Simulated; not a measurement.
## ZnO with indium replacing Zn — gradients around a point defect

Defect: indium replacing Zn, cell charge +1, 48 atoms; a supercell of ZnO (wurtzite type, P6_3mc) built from a structure deposited in the COD, with the ions relaxed around the defect (PBE).

```cif
data_structure
_symmetry_space_group_name_H-M 'P 1'
_symmetry_Int_Tables_number 1
_cell_length_a 9.7482
_cell_length_b 6.4988
_cell_length_c 10.4076
_cell_angle_alpha 90.000
_cell_angle_beta 90.000
_cell_angle_gamma 120.000
_cell_volume 571.00
loop_
_atom_site_label
_atom_site_type_symbol
_atom_site_fract_x
_atom_site_fract_y
_atom_site_fract_z
_atom_site_occupancy
In1 In 0.11031 0.33278 0.99742 1
Zn2 Zn 0.11079 0.33321 0.50421 1
Zn3 Zn 0.10950 0.83197 0.00296 1
Zn4 Zn 0.10895 0.83159 0.49982 1
Zn5 Zn 0.44985 0.33416 0.00175 1
Zn6 Zn 0.44638 0.33489 0.49914 1
Zn7 Zn 0.45164 0.84167 0.00156 1
Zn8 Zn 0.44668 0.83489 0.49944 1
Zn9 Zn 0.77420 0.33656 0.00131 1
Zn10 Zn 0.77703 0.33475 0.49959 1
Zn11 Zn 0.77130 0.82281 0.00083 1
Zn12 Zn 0.77674 0.83061 0.50020 1
Zn13 Zn 0.22483 0.16416 0.25640 1
Zn14 Zn 0.22496 0.16433 0.74249 1
Zn15 Zn 0.22507 0.67321 0.25633 1
Zn16 Zn 0.22550 0.67354 0.74269 1
Zn17 Zn 0.55614 0.16713 0.25044 1
Zn18 Zn 0.55631 0.16778 0.74793 1
Zn19 Zn 0.55562 0.66661 0.25041 1
Zn20 Zn 0.55475 0.66552 0.74904 1
Zn21 Zn 0.88361 0.16233 0.25622 1
Zn22 Zn 0.88341 0.16242 0.74289 1
Zn23 Zn 0.88831 0.66666 0.25064 1
Zn24 Zn 0.88827 0.66643 0.75010 1
O25 O 0.11083 0.33311 0.19708 1
O26 O 0.11067 0.33317 0.69774 1
O27 O 0.11184 0.83383 0.19161 1
O28 O 0.10919 0.83172 0.69024 1
O29 O 0.44355 0.33269 0.19075 1
O30 O 0.44592 0.33423 0.68937 1
O31 O 0.44366 0.83263 0.19058 1
O32 O 0.44675 0.83528 0.68976 1
O33 O 0.77883 0.33339 0.19040 1
O34 O 0.77770 0.33568 0.68987 1
O35 O 0.77835 0.83454 0.18999 1
O36 O 0.77646 0.83006 0.69060 1
O37 O 0.22184 0.16723 0.44458 1
O38 O 0.22771 0.16064 0.93671 1
O39 O 0.22212 0.66575 0.44460 1
O40 O 0.22848 0.68137 0.93698 1
O41 O 0.55567 0.16670 0.43968 1
O42 O 0.55657 0.16806 0.93849 1
O43 O 0.55580 0.66688 0.43969 1
O44 O 0.55207 0.66325 0.93983 1
O45 O 0.88932 0.16679 0.44456 1
O46 O 0.87778 0.15781 0.93719 1
O47 O 0.88849 0.66662 0.43982 1
O48 O 0.89025 0.66855 0.94124 1
```

Sites (sets of like atoms) are named by element and the number of their first atom in this list.

The defect sits at fractional position (0.1103, 0.3328, 0.9974).

Method: Kohn–Sham DFT, PBE, plane waves and PAW (field gradients read without the response of the frozen cores, which leaves them typically 4 to 6 % off), scalar-relativistic, 420 eV cutoff, Γ-centred 3×4×3 k-points, Fermi–Dirac smearing 0.01 eV, cell charge +1.

C_Q = eQV_zz/h, which is 24.18 MHz for Q = 1 b and V_zz = 10²¹ V/m²; η = (V_xx − V_yy)/V_zz.

Moments used: Q(115In) = 772.0 mb; Q(17O) = -25.58 mb; Q(67Zn) = 122.0 mb.

(1) What gradients do the nuclei at and around the defect feel?

Answers

(1) The run is not spin-polarised.

```tsv
site	atoms alike	distance (Å)	V_zz (10²¹ V/m²)	η	C_Q (MHz)
In	1	0.00	2.13	0.22	39.8
O38	1	2.06	2.40	0.31	-1.48
O40	1	2.06	2.44	0.37	-1.51
O46	1	2.06	2.61	0.39	-1.62
O25	1	2.08	2.25	0.06	-1.39
O26	1	3.12	-0.35	0.42	0.218
Zn3	1	3.25	1.54	0.34	4.55
Zn6	1	6.13	0.82	0.43	2.42
O41	1	6.76	-0.23	0.40	0.140
```

The nearest sites are listed, then the nearest (where missing) and the farthest of each element: 9 of 48 sites, with |V_zz| up to 3.46 on the others.

In the pure host the sites of O and Zn aren't cubic and carry a gradient already, which isn't given here, so their values aren't the defect's effect alone.

The impurity has 4 O at 2.06–2.08 Å; also 1 O at 3.12 Å.

The defect repeats with the cell of 48 atoms, so it feels its images. Zn3, Zn6 and O41 lie about as near to a second image as to the first, so V_zz and η there (zeros too) aren't those beside a lone defect. The shape of the repeated cell lowers the symmetry of the defect's site from 3m to 1, so η and the spread among like neighbours partly reflect the cell. A uniform background compensates the cell's charge. Without spin–orbit coupling (the program notes it for In) the gradients can shift by some per cent, and by up to a factor of two as the program warns. With a gap of 0.6 eV on this mesh, small gradients can still move by 0.1 × 10²¹ V/m² or more as the k-mesh gets denser. The cell keeps the host's lattice, and with the defect in it the PBE pressure is 7 GPa (in a charged cell this depends on the convention for the mean potential).

The relaxation (5 steps) took 5.3 min of wall time (21 min of CPU time) and 4.9 GiB at its peak, on 4 threads of Intel Xeon Platinum 8488C (Sapphire Rapids) (x86_64; 16 cores open to the job, memory cap 8.0 GiB, no GPU), a shared host with a load of 0.2 a core.
